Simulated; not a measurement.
Runs of the program on NiH. It takes space group Fm-3m (No. 225, cubic). The conventional cell has a = 3.677 Å, b = 3.677 Å, c = 3.677 Å, α = 90.00°, β = 90.00°, γ = 90.00°. Ni (site symmetry m-3m) is surrounded by 6 H at 1.84 Å. H (site symmetry m-3m) is surrounded by 6 Ni at 1.84 Å. The cell comes from a database or a generator and needn't be the stable form of this composition.

| task | level | potentials or basis | spin | U | cell | k mesh | cutoff (eV) | smearing | driver | eos | hubbard projectors | double counting | atoms under strain | other keys | mesh quality | gap on the mesh (eV) | pressure (GPa) | moment (μB) |
| --- | --- | --- | --- | --- | --- | --- | --- | --- | --- | --- | --- | --- | --- | --- | --- | --- | --- | --- |
| elastic constants | PBEsol+D3(BJ)+U | JTH PAW | collinear, ferromagnetic start | Ni d U = 2 eV | volume scaled by 1.04 | 8 × 8 × 8 | 2400 | gaussian 0.025 eV | chain | - | all-electron-atomic | fll (the default) | relaxed | - | coarse | none | -14.6 | (a) |
| density of states | revPBE+U | JTH PAW | collinear, program default start | Ni d U = 4.5 eV | atoms moved at random, drawn with an rms of 0.1 Å | 9 × 9 × 9 | 2400 | methfessel-paxton 0.1 eV | chain | - | atomic | fll | - | - | not flagged | none | 9.0 | 0.00 |
| electric field gradients | LDA+U | built-in PAW | collinear, ferromagnetic start | Ni d U = 7 eV | as given | 12 × 12 × 12 | 420 | cold 0.15 eV | - | - | ortho-atomic (the default) | fll (the default) | - | - | not flagged | none | -9.7 | 0.00 |
| electric field gradients | LDA+U | built-in PAW | collinear, ferromagnetic start | Ni d U = 7 eV | as given | 12 × 12 × 12 | 420 | cold 0.15 eV | chain | - | ortho-atomic (the default) | fll (the default) | - | - | not flagged | none | -9.7 | 0.00 |

Q: Fill in the values left out.

A: (a) 0.11.

Caveats: some runs use coarse meshes; the magnetic or orbital state may not be the lowest; the U is typed as a test and isn't derived for this compound; the starting moments weren't kept (some runs); the cell is more than 3 GPa from zero pressure, which shifts response properties (some runs); elastic constants of metals need much finer meshes, so these are rough (some runs); pairwise dispersion overbinds metals, which lowers pressure and volume (some runs); the potentials were made for another functional, which shifts forces and pressure (some runs).

A gap of «none» marks a metal or a gap under the smearing width.

Runs at the PBE level aren't shown here.

Run times: 4 timed runs behind this (inputs of 2 atoms) needed 36 s to 1.7 min of wall time each, on 2 threads of Arm Neoverse V2. Among them: PBEsol+D3(BJ)+U elastic-constant run, 36 s. The hosts were shared, and the program was a development build.
